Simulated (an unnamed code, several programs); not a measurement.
SrLaGaO4 (I4mm) from a database of computed structures, relaxed with PBE in the unnamed code (plane waves, PAW): it is tetragonal, I4mm (No. 107); a = 3.893 Å, c = 12.616 Å in the conventional setting, 13.65 Å³ an atom. Around Sr lie 9 O at 2.42–2.77 Å; around La lie 9 O at 2.38–2.77 Å; around Ga lie 6 O at 1.95–2.17 Å; around O lie 2 Ga at 1.95 Å and 2 La at 2.59 Å and 2 Sr at 2.70 Å; around O lie 1 Ga at 2.17 Å and 1 Sr at 2.42 Å and 4 La at 2.77 Å; around O lie 1 Ga at 2.06 Å and 1 La at 2.38 Å and 4 Sr at 2.77 Å. The cell was then scaled with its shape and fractional coordinates held, which makes it stiffer than a relaxed compression. No spin polarisation and no zero-point or thermal motion.

```tsv
V (Å³/atom)	E (meV/atom)
12.835	24.18
13.654	0.00
14.064	5.07
14.474	19.37
```

Question: Pass a cubic E = c₀ + c₁u + c₂u² + c₃u³, with u = V − 13.757 Å³, through these points.

Answer: c₀ = 0.31, c₁ = +6.301, c₂ = 31.180, c₃ = -4.0454 (meV and Å³).

Question: Where is the minimum, and what bulk modulus follows?

Answer: dE/du = 0 at u = -0.099, so V₀ = 13.66 Å³. B = V₀ d²E/dV² = 13.66 × (2c₂ + 6c₃u) = 13.66 × 64.766 = 885 meV/Å³, and 1 meV/Å³ is 0.16022 GPa: 142 GPa. A third-order Birch-Murnaghan fit to all five points gives 13.65 Å³ and 141 GPa.

Question: Predict the energy and the pressure at the withheld volume, 13.245 Å³.

Answer: With u = -0.512: E ≈ 5.80 meV and P = −dE/dV ≈ +4.62 GPa. The run gives 5.69 meV and, from its stress, +4.59 GPa.

Cost: 5 of the runs behind this (PBE single point; inputs of 7 atoms) needed 8.7 to 10 s of wall time each (median 9 s), on 2 threads of Arm Neoverse V2. Launch command: `dft run input.yaml --threads 2 --pin off --max-ram 3686MiB --backend cpu --events-out ev --progress --plain --runs-dir out`. The hosts were shared, so the times are rough. The unnamed code was a development build.
